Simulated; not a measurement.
# GdSe: the cost of one run

Program: an electronic-structure code. Level of theory: reference: DFT PBE, plane waves, PAW, scalar-relativistic, collinear spin. These are calculated values, not measurements.

1 further run of the same task is left out (it didn't finish).

## 1. The structure to begin with

The structure is cubic, space group Fm-3m (No. 225). The conventional cell has a = 5.823 Å, b = 5.823 Å, c = 5.823 Å, α = 90.00°, β = 90.00°, γ = 90.00°. Around Gd (site symmetry m-3m) lie 6 Se at 2.91 Å. Se (site symmetry m-3m) has 6 Gd at 2.91 Å as nearest neighbours.

As a file:

```cif
data_structure
_symmetry_space_group_name_H-M 'Fm-3m'
_symmetry_Int_Tables_number 225
_cell_length_a 5.8230
_cell_length_b 5.8230
_cell_length_c 5.8230
_cell_angle_alpha 90.000
_cell_angle_beta 90.000
_cell_angle_gamma 90.000
_cell_volume 197.44
loop_
_atom_site_label
_atom_site_type_symbol
_atom_site_symmetry_multiplicity
_atom_site_Wyckoff_symbol
_atom_site_fract_x
_atom_site_fract_y
_atom_site_fract_z
_atom_site_occupancy
Gd1 Gd 4 a 0.00000 0.00000 0.00000 1
Se1 Se 4 b 0.50000 0.00000 0.00000 1
```

## 2. The reference run

The input, input.yaml:

```yaml
crystal:
  lattice:
    - [2.91150713, 2.91150713, 5.82301425]
    - [-2.91150713, 2.91150713, 0.0]
    - [2.91150713, 2.91150713, 0.0]
  atoms:
    - { symbol: Gd, position: [0.0, 0.0, 0.0], spin: 6.7 }
    - { symbol: Gd, position: [0.5, 0.5, 0.0], spin: 6.7 }
    - { symbol: Se, position: [0.0, 0.5, 0.5] }
    - { symbol: Se, position: [0.5, 0.0, 0.5] }
kpoints:
  mp_grid: { grid: [5, 5, 5], shift: [0, 0, 0] }
magnetization:
  spin_polarized: true
scf:
  occupations: { method: fermi_dirac, width: 0.0286 }
hamiltonian:
  pseudopotentials: { kind: paw }
  xc: pbe
basis:
  ecutwfc: 420
output:
  forces: true
  stress: true
  eigenvalues: true
```

On the command line:

```sh
$ dft run input.yaml --threads 1 --pin off --max-ram 2560MiB --backend cpu --events-out ev --progress --plain --runs-dir out
```

**Question.** How long does this run take on 1 thread of Arm Neoverse N1, shared host, and how much memory does it need?

About 40 s, with a peak of 0.53 GiB.
